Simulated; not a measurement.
# AlN: levels at named points

Aim: the gap, band edges and levels at named points of AlN.

Method: DFT PBEsol, scalar-relativistic, plane waves, PAW, in the unnamed code.

That is the level of the relaxation; later steps name their own.

1 further run of the same task is left out (set aside as unsound or not needed).

**Experimental background.**

“Structural and optical properties of self-assembled AlN nanowires grown on SiO2/Si substrates by molecular beam epitaxy”, 2024, arxiv:2402.00216 quotes, for a bulk crystal of AlN at 0 K: band gap 6.0343 eV (an exciton energy, a little under the gap).

The results are compared with them further down.

**1. The structure to begin with**

It takes space group P6_3mc (No. 186, hexagonal). The conventional cell has a = 3.114 Å, b = 3.114 Å, c = 4.984 Å, α = 90.00°, β = 90.00°, γ = 120.00°. Al (site symmetry 3m) is surrounded by 4 N at 1.89 to 1.90 Å. N (site symmetry 3m) is surrounded by 4 Al at 1.89 to 1.90 Å.

As a file:

```cif
data_structure
_symmetry_space_group_name_H-M 'P6_3mc'
_symmetry_Int_Tables_number 186
_cell_length_a 3.1138
_cell_length_b 3.1138
_cell_length_c 4.9836
_cell_angle_alpha 90.000
_cell_angle_beta 90.000
_cell_angle_gamma 120.000
_cell_volume 41.85
loop_
_atom_site_label
_atom_site_type_symbol
_atom_site_symmetry_multiplicity
_atom_site_Wyckoff_symbol
_atom_site_fract_x
_atom_site_fract_y
_atom_site_fract_z
_atom_site_occupancy
Al1 Al 2 b 0.33333 0.66667 0.99650 1
N1 N 2 b 0.33333 0.66667 0.37850 1
```

This cell was relaxed beforehand with the same method: volume 10.46 Å³/atom, gap on the mesh 4.09 eV.

**2. Band edges over the whole zone**

File input.yaml:

```yaml
crystal:
  lattice:
    - [3.1138306911, 2.9e-09, 0.0]
    - [-1.556915348, 2.6966564801, 0.0]
    - [0.0, 0.0, 4.9835578883]
  atoms:
    - { symbol: Al, position: [0.3333333333, 0.6666666667, -0.0034967538] }
    - { symbol: Al, position: [0.6666666667, 0.3333333333, 0.4965032462] }
    - { symbol: "N", position: [0.3333333333, 0.6666666667, 0.3784967538] }
    - { symbol: "N", position: [0.6666666667, 0.3333333333, 0.8784967538] }
basis:
  ecutwfc: 420
kpoints:
  mp_grid: { grid: [9, 9, 6] }
  band_path: { path: [VBM, CBM], npoints: 2 }
hamiltonian:
  xc: pbesol
scf:
  occupations: { method: gaussian, width: 0.02 }
output:
  forces: true
  stress: true
  eigenvalues: true
```

Started as:

```sh
$ dft run input.yaml --threads 2 --pin off --max-ram 5120MiB --backend cpu --events-out ev --progress --plain --runs-dir out
```

Log, cut to the lines that bear on the results:

```text
Warning: RAYON_NUM_THREADS=2 ignored (pool sized by the plan → 2); use --threads N
[...]
Pseudopotentials: kind: paw
Pseudopotential: Al, paw, valence charge 3, recommended cutoff 420 eV (normal), Al.paw
Pseudopotential: N, paw, valence charge 5, recommended cutoff 420 eV (normal), N.paw
Functional definition: PBEsol
[...]
Crystal: 4 atoms, lattice volume = 41.847 Å³
Basis set: ecut = 420 eV, 809 PW (Γ), exchange–correlation on 48×48×72 points (8 copies of the dense FFT grid, shifted against one another)
Bands: 12, of which v1, the nominal top of the filled ones, is band 8 counted from 1 (7 counted from 0)
Symmetry: 12 space group operations
Space group: P63mc (ITA 186), of the structure as read, at distance tolerance 3.5e-5 Å
k-points: 48 of 486 (time reversal used)
[...]
SCF iter   1: F=—  HF=-1811.930570 eV  |F-HF|=—  |Δ(HF+E_count)|=         —  Δρ=1.04e-2  dr2=4.80e-2  ethr=1.77e-3  ⟨swp⟩=6.2  Hψ=3943  notcnv=0
[...]
SCF iter   6: F=-1811.916660 eV  HF=-1811.916660 eV  |F-HF|=3.87e-12  |Δ(HF+E_count)|=  2.68e-10  Δρ=1.90e-7  dr2=5.99e-12  ethr=1.66e-12  ⟨swp⟩=1.0  Hψ=1698  notcnv=0
[...]
NSCF: frozen V_eff on 28 k-points
NSCF: frozen V_eff on 28 k-points
NSCF: frozen V_eff on 28 k-points
NSCF: frozen V_eff on 28 k-points
NSCF: frozen V_eff on 2 k-points
NSCF: frozen V_eff on 3 k-points
NSCF: frozen V_eff on 3 k-points
NSCF: frozen V_eff on 3 k-points
NSCF: frozen V_eff on 3 k-points
NSCF: frozen V_eff on 3 k-points
NSCF: frozen V_eff on 3 k-points
SCF converged after 6 iterations
Free energy (F): -1811.916660 eV
[...]
E sigma→0 (E₀):  -1811.916660 eV
Fermi energy:    9.087844 eV
[...]
--- Forces (eV/Å), atoms counted from 1 ---
  atom   1  Al     0.00000000     0.00000000     0.00037826
  atom   2  Al    -0.00000000    -0.00000000     0.00037826
  atom   3  N      0.00000000    -0.00000000    -0.00037307
  atom   4  N     -0.00000000     0.00000000    -0.00037307
[...]
--- Stress (GPa, compression-positive) ---
       -0.001590      -0.000000      -0.000000
       -0.000000      -0.001590       0.000000
       -0.000000       0.000000      -0.006751
  P = ⅓ Tr σ = -0.0033 GPa (-0.033 kbar)
--- Band table (eV; the first three rows and the last of 48) ---
  k-point 0: bands = ["-8.1122", "-5.9370", "0.9960", "6.1622", "6.1622", "6.8165", "6.8165", "7.0408", "11.1349", "13.5800", "17.5259", "18.0543"]
[...]
```

Wall time 2.2 s (2 threads of Intel Xeon Platinum 8488C (Sapphire Rapids), shared host); peak memory 0.34 GiB.

**3. The run at PBEsol on the hybrid's mesh**

Edit input.yaml of step 2 so:

```diff
@@ -13,4 +13,12 @@
 kpoints:
-  mp_grid: { grid: [9, 9, 6] }
-  band_path: { path: [VBM, CBM], npoints: 2 }
+  mp_grid: { grid: [6, 6, 4] }
+  band_path:
+    path:
+      - [0.0, 0.0, 0.0]
+      - [0.5, 0.0, 0.0]
+      - [0.3333333333, 0.3333333333, 0.0]
+      - [0.0, 0.0, 0.5]
+      - [0.5, 0.0, 0.5]
+      - [0.3333333333, 0.3333333333, 0.5]
+    npoints: 1
 hamiltonian:
@@ -19,2 +27,3 @@
   occupations: { method: gaussian, width: 0.02 }
+  n_extra_bands: 5
 output:
```

Started as:

```sh
$ dft run input.yaml --threads 2 --pin off --max-ram 5120MiB --backend cpu --events-out ev --progress --plain --runs-dir out
```

Log:

```text
Warning: RAYON_NUM_THREADS=2 ignored (pool sized by the plan → 2); use --threads N
scf.n_extra_bands = 5 over 8 filled bands (N_el = 16.0): the run solves 13 bands
Engine: dft, x86_64-unknown-linux-gnu
Pseudopotentials: kind: paw
Pseudopotential: Al, paw, valence charge 3, recommended cutoff 420 eV (normal), Al.paw
Pseudopotential: N, paw, valence charge 5, recommended cutoff 420 eV (normal), N.paw
Functional definition: PBEsol
  exchange = pbesol_x
  correlation = pbesol_c
Crystal: 4 atoms, lattice volume = 41.847 Å³
Basis set: ecut = 420 eV, 809 PW (Γ), exchange–correlation on 48×48×72 points (8 copies of the dense FFT grid, shifted against one another)
Bands: 13, of which v1, the nominal top of the filled ones, is band 8 counted from 1 (7 counted from 0)
Symmetry: 12 space group operations
Space group: P63mc (ITA 186), of the structure as read, at distance tolerance 3.5e-5 Å
k-points: 21 of 144 (time reversal used)
Non-local potential: Al, projectors of the file, l = 0: 2, l = 1: 2, l = 2: 1
Non-local potential: N, projectors of the file, l = 0: 2, l = 1: 2, l = 2: 1
PAW form: soft (Blöchl's): semilocal exchange-correlation on the pseudo side does not see the compensation charge
PAW frozen core: Al, regenerated for the run's functional, and the local potential with it (the file was generated under x = pbe(κ = 0.804, μ = 0.2195149727645171), c = pbe(β = 0.06672455060314922))
PAW frozen core: N, regenerated for the run's functional, and the local potential with it (the file was generated under x = pbe(κ = 0.804, μ = 0.2195149727645171), c = pbe(β = 0.06672455060314922))
PAW one-centre angular grid: Al, 110 points (default); XC on 64 Gauss nodes
PAW one-centre angular grid: N, 110 points (default); XC on 64 Gauss nodes
Initial density: superposition of atomic densities (neutral atoms: chi_scale 0, normalization atom), corrected by the library's trained network
Initial wavefunctions: pseudopotential atomic-orbital guess
Functional: x = pbesol(κ = 0.804, μ = 0.12345679012345678), c = pbesol(β = 0.046)
SCF iter   1: F=—  HF=-1811.928960 eV  |F-HF|=—  |Δ(HF+E_count)|=         —  Δρ=1.03e-2  dr2=4.73e-2  ethr=1.77e-3  ⟨swp⟩=6.2  Hψ=1803  notcnv=0
preconditioner: auto → none  [insulator: Δε(μ)=4.015 eV  Ē_g=13.620 eV  σ=0.020 eV  W_gap=1.00  n_scr=2 (ndim 8)  ℏωp=23.0 eV  f_vac=0.000  D(μ)=0.00/eV (n_scr^D=0)  ε∞_Penn≈3.8]
SCF iter   2: F=—  HF=-1811.915688 eV  |F-HF|=—  |Δ(HF+E_count)|=   1.33e-2  Δρ=1.70e-3  dr2=1.47e-3  ethr=2.96e-4  ⟨swp⟩=2.9  Hψ=615  notcnv=0  defer=16
SCF iter   3: F=—  HF=-1811.915335 eV  |F-HF|=—  |Δ(HF+E_count)|=   3.52e-4  Δρ=4.59e-4  dr2=4.62e-5  ethr=9.20e-6  ⟨swp⟩=2.6  Hψ=404  notcnv=0  defer=21
SCF iter   4: F=—  HF=-1811.915213 eV  |F-HF|=—  |Δ(HF+E_count)|=   1.22e-4  Δρ=1.62e-5  dr2=4.48e-8  ethr=6.25e-10  ⟨swp⟩=7.3  Hψ=1652  notcnv=0
iter 5 did not close the SCF: its close was put off for the readings that it lacked (scf_convergence_deferred on its scf_iter line)
SCF iter   5: F=-1811.915213 eV  HF=-1811.915213 eV  |F-HF|=3.00e-10  |Δ(HF+E_count)|=   1.48e-8  Δρ=2.20e-6  dr2=8.40e-10  ethr=2.80e-10  ⟨swp⟩=2.1  Hψ=374  notcnv=0
SCF iter   6: F=-1811.915213 eV  HF=-1811.915213 eV  |F-HF|=3.39e-11  |Δ(HF+E_count)|=  4.92e-10  Δρ=4.45e-7  dr2=5.49e-11  ethr=5.25e-12  ⟨swp⟩=1.1  Hψ=746  notcnv=0
SCF 1 converged in 6 iterations: F = -1811.915213 eV  dr2 = 5.49e-11
NSCF: frozen V_eff on 6 k-points
SCF converged after 6 iterations
Free energy (F): -1811.915213 eV
Harris-Foulkes:  -1811.915213 eV  (|F-HF|=3.39e-11)
Internal energy: -1811.915213 eV  (E = F + TS)
E sigma→0 (E₀):  -1811.915213 eV
Fermi energy:    9.088497 eV
--- Per-component energies (eV) ---
  E_band       = 28.531080
  E_kinetic    = 317.507249
  E_local      = -446.193504  (includes V_loc(G=0)·N_el)
  E_nonlocal   = 111.262874
  E_hartree    = 153.735570
  E_xc         = -201.378641
  E_vxc        = -214.926630  (∫ρ·V_xc dr)
  E_paw        = -1155.479907  (= ΣΔE_a)
  E_vpaw       = -46.590228  (= ΣTr[D̂ρ^β])
  E_aug_tail   = 0.000188  (compensation charges beyond the density's cutoff)
  E_ewald      = -591.463517
  E_core_change = 0.094476  (= ΣΔE_core)
  E_smearing   = -0.000000  (= −TS)
  E_closure    = -0.000000  (closes the sum)
  Σ components = -1811.915213   (vs F -1811.915213, Δ=0.00e0)
--- Forces (eV/Å), atoms counted from 1 ---
  atom   1  Al     0.00000000     0.00000000    -0.00065463
  atom   2  Al    -0.00000000    -0.00000000    -0.00065463
  atom   3  N      0.00000000    -0.00000000     0.00065440
  atom   4  N     -0.00000000     0.00000000     0.00065440
  max |Σ_I F_I| component: 4.74e-7 eV/Å
--- Stress (GPa, compression-positive) ---
       -0.008486       0.000000      -0.000000
       -0.000000      -0.008486       0.000000
       -0.000000       0.000000      -0.025860
  P = ⅓ Tr σ = -0.0143 GPa (-0.143 kbar)
--- Band table (eV; the first three rows and the last of 21) ---
  k-point 0: bands = ["-8.1115", "-5.9362", "0.9964", "6.1631", "6.1631", "6.8174", "6.8174", "7.0416", "11.1354", "13.5802", "17.5265", "18.0544", "18.0544"]
  k-point 1: bands = ["-7.8727", "-6.3775", "1.8037", "5.8210", "6.2541", "6.2541", "6.7167", "6.7167", "12.1026", "13.7004", "17.1912", "18.0237", "18.0237"]
  k-point 2: bands = ["-7.2154", "-7.2154", "3.6823", "3.6823", "6.4805", "6.4805", "6.4805", "6.4805", "13.3954", "13.3954", "17.2376", "17.2376", "18.3747"]
  k-point 20: bands = ["-5.5349", "-5.5349", "2.1659", "2.1659", "3.1285", "3.1285", "6.2404", "6.2404", "14.3200", "14.3200", "14.7372", "14.7372", "18.8722"]
```

Wall time 0.91 s (2 threads of Intel Xeon Platinum 8488C (Sapphire Rapids), shared host); peak memory 0.3 GiB.

Levels at named points, in eV from the top of the last band filled by count:

| point | band 6 | band 7 | band 8 | band 9 | band 10 | band 11 |
| --- | --- | --- | --- | --- | --- | --- |
| Γ | -0.22 | -0.22 | 0.00 | 4.09 | 6.54 | 10.48 |
| M | -2.11 | -1.80 | -0.70 | 5.67 | 5.67 | 8.06 |
| K | -2.48 | -2.41 | -2.41 | 4.89 | 8.21 | 9.54 |
| A | -0.56 | -0.56 | -0.56 | 6.35 | 6.35 | 10.20 |
| L | -1.49 | -1.38 | -1.38 | 5.17 | 5.17 | 9.12 |
| H | -3.91 | -0.80 | -0.80 | 7.28 | 7.28 | 7.70 |

**4. Levels with HSE06**

Edit input.yaml of step 3 so:

```diff
@@ -24,9 +24,11 @@
 hamiltonian:
-  xc: pbesol
+  xc: hse06
 scf:
-  occupations: { method: gaussian, width: 0.02 }
+  occupations: { method: fixed }
   n_extra_bands: 5
 output:
-  forces: true
-  stress: true
   eigenvalues: true
+  write_density: true
+  write_potential: true
+  elf: true
+  volumetric_format: npy
```

Started as:

```sh
$ dft run input.yaml --threads 2 --pin off --max-ram 5120MiB --backend cpu --events-out ev --progress --plain --runs-dir out
```

Log:

```text
Warning: RAYON_NUM_THREADS=2 ignored (pool sized by the plan → 2); use --threads N
scf.n_extra_bands = 5 over 8 filled bands (N_el = 16.0): the run solves 13 bands
Engine: dft, x86_64-unknown-linux-gnu
Pseudopotentials: kind: paw
Pseudopotential: Al, paw, valence charge 3, recommended cutoff 420 eV (normal), Al.paw
Pseudopotential: N, paw, valence charge 5, recommended cutoff 420 eV (normal), N.paw
Functional definition: HSE06
  parameter a = 0.25
  parameter omega = 0.11/bohr
  exchange = pbe_x - a*pbe_x_sr(omega) + a*exact_x_sr(omega)
  correlation = pbe_c
davidson cushion auto → on  (no smearing: the cushion is to keep the highest requested band from converging to the state above it; pin scf.eigensolver.cushion to override)
Crystal: 4 atoms, lattice volume = 41.847 Å³
Basis set: ecut = 420 eV, 809 PW (Γ)
Bands: 13, of which v1, the nominal top of the filled ones, is band 8 counted from 1 (7 counted from 0)
Symmetry: 12 space group operations
Space group: P63mc (ITA 186), of the structure as read, at distance tolerance 3.5e-5 Å
k-points: 21 of 144 (time reversal used)
Non-local potential: Al, projectors of the file, l = 0: 2, l = 1: 2, l = 2: 1
Non-local potential: N, projectors of the file, l = 0: 2, l = 1: 2, l = 2: 1
PAW form: soft (Blöchl's): semilocal exchange-correlation on the pseudo side does not see the compensation charge
PAW frozen core: Al, regenerated for the run's functional, and the local potential with it (the file was generated under x = pbe(κ = 0.804, μ = 0.2195149727645171), c = pbe(β = 0.06672455060314922))
PAW frozen core: N, regenerated for the run's functional, and the local potential with it (the file was generated under x = pbe(κ = 0.804, μ = 0.2195149727645171), c = pbe(β = 0.06672455060314922))
PAW one-centre angular grid: Al, 110 points (default); XC on 64 Gauss nodes
PAW one-centre angular grid: N, 110 points (default); XC on 64 Gauss nodes
Initial density: superposition of atomic densities (neutral atoms: chi_scale 0, normalization atom), corrected by the library's trained network
Initial wavefunctions: pseudopotential atomic-orbital guess
Functional: x = pbe(κ = 0.804, μ = 0.2195149727645171), c = pbe(β = 0.06672455060314922), warm-up for x = pbe(κ = 0.804, μ = 0.2195149727645171) + 0.25 (exact − pbe) at short range (hse, ω = 0.20786987370883472 Å⁻¹), c = pbe(β = 0.06672455060314922); HSE06 as pw.x's `hse` composes it (authors' and Libxc's form: `xc: wpbeh`)
SCF iter   1: F=—  HF=-1848.488397 eV  |F-HF|=—  |Δ(HF+E_count)|=         —  Δρ=8.02e-4  dr2=1.08e-4  ethr=1.77e-3  ⟨swp⟩=2.0  Hψ=2125  notcnv=0
preconditioner: auto → none  [insulator: Δε(μ)=4.171 eV  Ē_g=13.802 eV  n_scr=2 (ndim 8)  ℏωp=23.0 eV  f_vac=0.000]
SCF iter   2: F=-1848.488707 eV  HF=-1848.488641 eV  |F-HF|=6.56e-5  |Δ(HF+E_count)|=   2.44e-4  Δρ=4.12e-4  dr2=2.90e-5  ethr=6.74e-7  ⟨swp⟩=5.1  Hψ=1087  notcnv=0  defer=5
SCF 1 stopped early in 2 iterations: F = -1848.488707 eV  dr2 = 2.90e-5
Initial density: handed on by an earlier stage of this run
Initial wavefunctions: those handed on with the density
Functional: x = pbe(κ = 0.804, μ = 0.2195149727645171) + 0.25 (exact − pbe) at short range (hse, ω = 0.20786987370883472 Å⁻¹), c = pbe(β = 0.06672455060314922); HSE06 as pw.x's `hse` composes it (authors' and Libxc's form: `xc: wpbeh`)
Exchange kernel: α = 0.2500, screened, ω = 0.2079 Å⁻¹, Wigner–Seitz truncation, v(0) = 1043.3645 eV·Å³, q-mesh 6×6×4, nearest image of the exchange supercell L = 18.68 Å, pair-density grid 15×15×24, without the augmentation charges, whose exchange is taken in its separable form by FFT convolution over the k-point mesh (sized by the pseudopotential files, 20×20×36 at the most), smooth part of the exact exchange by density-matrix convolution
Frozen-core exchange: fock
SCF iter   1: F=—  HF=-1849.420466 eV  |F-HF|=—  |Δ(HF+E_count)|=         —  Δρ=6.30e-3  dr2=7.71e-3  ethr=1.81e-6  ⟨swp⟩=8.0  Hψ=1634  notcnv=0
preconditioner: auto → none  [insulator: Δε(μ)=5.482 eV  Ē_g=15.836 eV  n_scr=2 (ndim 8)  ℏωp=23.0 eV  f_vac=0.000]
SCF iter   2: F=—  HF=-1849.417572 eV  |F-HF|=—  |Δ(HF+E_count)|=   2.89e-3  Δρ=2.81e-3  dr2=2.16e-3  ethr=1.81e-6  ⟨swp⟩=3.8  Hψ=924  notcnv=0
iter 3 solved again at ethr=5.38e-8 eV; its pass at ethr=1.81e-6 eV (dr2=8.61e-6 eV) is discarded
SCF iter   3: F=—  HF=-1849.416870 eV  |F-HF|=—  |Δ(HF+E_count)|=   7.02e-4  Δρ=1.62e-4  dr2=4.98e-4  ethr=5.38e-8  ⟨swp⟩=2.9  Hψ=1567  notcnv=0  defer=1
SCF iter   4: F=—  HF=-1849.421953 eV  |F-HF|=—  |Δ(HF+E_count)|=   5.08e-3  Δρ=5.15e-4  dr2=9.45e-5  ethr=5.38e-8  ⟨swp⟩=6.0  Hψ=1312  notcnv=0  defer=6
SCF iter   5: F=—  HF=-1849.421931 eV  |F-HF|=—  |Δ(HF+E_count)|=   2.14e-5  Δρ=3.50e-5  dr2=6.95e-6  ethr=5.38e-8  ⟨swp⟩=3.2  Hψ=906  notcnv=0
SCF iter   6: F=-1849.421985 eV  HF=-1849.421987 eV  |F-HF|=1.76e-6  |Δ(HF+E_count)|=   5.56e-5  Δρ=7.25e-5  dr2=2.86e-6  ethr=1.35e-9  ⟨swp⟩=5.7  Hψ=1253  notcnv=0  defer=7
SCF 2 stopped early in 6 iterations: F = -1849.421985 eV  dr2 = 2.86e-6
hybrid outer 1: dexx = +5.570e-3 eV, tail = 1.22e-5 eV
Exchange kernel: α = 0.2500, screened, ω = 0.2079 Å⁻¹, Wigner–Seitz truncation, v(0) = 1043.3645 eV·Å³, q-mesh 6×6×4, nearest image of the exchange supercell L = 18.68 Å, pair-density grid 15×15×24, without the augmentation charges, whose exchange is taken in its separable form by FFT convolution over the k-point mesh (sized by the pseudopotential files, 20×20×36 at the most), smooth part of the exact exchange by density-matrix convolution
Frozen-core exchange: fock
SCF iter   1: F=—  HF=-1849.421978 eV  |F-HF|=—  |Δ(HF+E_count)|=         —  Δρ=2.41e-5  dr2=9.16e-8  ethr=3.80e-7  ⟨swp⟩=2.5  Hψ=645  notcnv=0
preconditioner: auto → none  [insulator: Δε(μ)=5.536 eV  Ē_g=15.846 eV  n_scr=2 (ndim 8)  ℏωp=23.0 eV  f_vac=0.000]
SCF iter   2: F=-1849.421978 eV  HF=-1849.421978 eV  |F-HF|=1.04e-8  |Δ(HF+E_count)|=   1.01e-7  Δρ=7.14e-6  dr2=2.73e-8  ethr=4.35e-10  ⟨swp⟩=4.9  Hψ=1128  notcnv=0  defer=2
SCF 3 converged in 2 iterations: F = -1849.421978 eV  dr2 = 2.73e-8
hybrid outer 2: dexx = +1.452e-7 eV, tail = 6.10e-8 eV, Δε = 2.11e-3 eV (about 1.97e-4 eV left of the loop's levels)
NSCF: frozen V_eff on 6 k-points
hybrid SCF converged: 2 outer / 8 inner (+2 warm-up), last move |dexx| = 1.45e-7 eV, tail = 6.10e-8 eV
Stability not checked: this state was not tested for a lower state beside it, because the functional holds exact exchange (a hybrid, or Hartree-Fock), whose exchange loop this test does not read (fock_operator; see scf.lower_state_search)
Free energy (F): -1849.421978 eV
Frozen-core exchange: fock
Harris-Foulkes:  -1849.421978 eV  (|F-HF|=1.04e-8)
Internal energy: -1849.421978 eV  (E = F + TS)
E sigma→0 (E₀):  -1849.421978 eV
Fermi energy:    6.226234 eV
--- Per-component energies (eV) ---
  E_band       = 7.638167
  E_kinetic    = 319.863238
  E_local      = -447.646903  (includes V_loc(G=0)·N_el)
  E_nonlocal   = 108.379816
  E_hartree    = 156.333504
  E_xc         = -165.200748
  E_vxc        = -173.880134  (∫ρ·V_xc dr)
  E_exx        = -35.851446  (= α·E_x^exact, valence–valence)
  E_paw        = -1193.702125  (= ΣΔE_a)
  E_vpaw       = -40.041305  (= ΣTr[D̂ρ^β])
  E_aug_tail   = 0.000193  (compensation charges beyond the density's cutoff)
  E_ewald      = -591.463517
  E_core_change = -0.133989  (= ΣΔE_core)
  E_smearing   = -0.000000  (= −TS)
  E_closure    = -0.000000  (closes the sum)
  Σ components = -1849.421978   (vs F -1849.421978, Δ=2.27e-13)
--- Band table (eV; the first three rows and the last of 21) ---
  k-point 0: bands = ["-10.4300", "-8.1643", "-0.2406", "5.2653", "5.2653", "5.9804", "5.9804", "6.2262", "11.7618", "14.3425", "18.6620", "18.9722", "18.9722"]
  k-point 1: bands = ["-10.1781", "-8.6165", "0.6203", "4.9609", "5.3645", "5.3645", "5.8699", "5.8699", "12.7577", "14.4731", "18.2633", "18.9321", "18.9321"]
  k-point 2: bands = ["-9.4876", "-9.4876", "2.6507", "2.6507", "5.6115", "5.6115", "5.6115", "5.6115", "14.1528", "14.1528", "18.2202", "18.2202", "19.2970"]
  k-point 20: bands = ["-7.7477", "-7.7477", "1.0069", "1.0069", "2.0711", "2.0711", "5.3555", "5.3555", "15.1015", "15.1015", "15.5242", "15.5242", "20.0915"]
```

It took 18 s on 2 threads of Intel Xeon Platinum 8488C (Sapphire Rapids), shared host; peak memory 0.88 GiB.

Levels at named points, in eV from the top of the last band filled by count:

| point | band 6 | band 7 | band 8 | band 9 | band 10 | band 11 |
| --- | --- | --- | --- | --- | --- | --- |
| Γ | -0.25 | -0.25 | 0.00 | 5.54 | 8.12 | 12.44 |
| M | -2.29 | -1.88 | -0.77 | 7.14 | 7.16 | 9.70 |
| K | -2.67 | -2.57 | -2.57 | 6.34 | 9.90 | 11.30 |
| A | -0.61 | -0.61 | -0.61 | 7.93 | 7.93 | 11.99 |
| L | -1.61 | -1.48 | -1.48 | 6.64 | 6.64 | 10.76 |
| H | -4.16 | -0.87 | -0.87 | 8.88 | 8.88 | 9.30 |

**5. All levels side by side**

| level | k mesh | gap (eV) | least direct gap (eV) | top at | bottom at | CPU time (s) |
| --- | --- | --- | --- | --- | --- | --- |
| PBEsol on the hybrid's mesh | 6×6×4 | 4.09 | 4.09 | Γ | Γ | 1.5 |
| HSE06 | 6×6×4 | 5.54 | 5.54 | Γ | Γ | 33 |

Gaps are by band count over the mesh and the named points; a gap of 0 means that the bands overlap or touch.

**6. Outcome**

| quantity | value |
| --- | --- |
| gap, HSE06 | 5.54 eV, direct |

At HSE06 the gap is 5.54 eV, from Γ to Γ. Against the measured gap of AlN, 6.0343 eV (an exciton energy, a little under the gap; 0 K; quoted in “Structural and optical properties of self-assembled AlN nanowires grown on SiO2/Si substrates by molecular beam epitaxy”, 2024, arxiv:2402.00216), the calculated 5.54 eV is off by -0.50 eV. 2 values of this kind are on record (6.034 to 6.0343 eV); this one was drawn at random. That is HSE06, the nearest rung, at the geometry relaxed with PBEsol, without temperature or excitons.
